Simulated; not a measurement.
# TeH2O4, one structure, two calculations

Cell: a Materials Project structure (computed, not necessarily an observed phase).

Space group Pc (No. 7); a = 5.9490, b = 4.9704, c = 5.2657 Å, β = 112.28°.

| site | Wyckoff | site symmetry | x | y | z |
| --- | --- | --- | --- | --- | --- |
| Te | 2a | 1 | 0.0020 | 0.2505 | 0.4749 |
| H3 | 2a | 1 | 0.6208 | 0.0733 | 0.4949 |
| H4 | 2a | 1 | 0.3808 | 0.5145 | 0.2481 |
| O7 | 2a | 1 | 0.6693 | 0.1188 | 0.3394 |
| O8 | 2a | 1 | 0.3321 | 0.6161 | 0.0736 |
| O11 | 2a | 1 | 0.1120 | 0.9377 | 0.3257 |
| O12 | 2a | 1 | 0.8949 | 0.4320 | 0.1211 |

One atom of each set is listed.

First run. Level of theory: DFT, PBE, plane waves and PAW, scalar-relativistic, 420 eV cutoff, Γ-centred 4×5×5 k-points, Fermi–Dirac smearing 0.02 eV.

```
site  V_zz (10²¹ V/m²)     η
  Te             -9.63  0.24
  H3              3.38  0.13
  H4              3.42  0.12
  O7            -14.51  0.75
  O8            -14.46  0.73
 O11             15.38  0.63
 O12             15.26  0.62
```

Second run. The same atoms and settings, except that spin–orbit coupling is included (fully relativistic PAW files).

Q: Given the first result, estimate the second.

A: 

```
site    V_zz     η  change of V_zz
  Te   -9.60  0.24           +0.03
  H3    3.38  0.13            0.00
  H4    3.42  0.12            0.00
  O7  -14.53  0.75           -0.02
  O8  -14.48  0.73           -0.02
 O11   15.41  0.63           +0.03
 O12   15.29  0.62           +0.03
```

The largest change of V_zz is on O11, from 15.38 to 15.41.

Of two timed runs behind this (inputs of 14 atoms), the shorter needed 17 s of wall time and the longer 1.8 min, on one thread of AMD EPYC 9R45 (Zen 5). Launch command: `dft run input.yaml --threads 1 --pin off --max-ram 2560MiB --backend cpu --events-out ev --progress --plain --runs-dir out`. The hosts were shared, and the program was a development build.
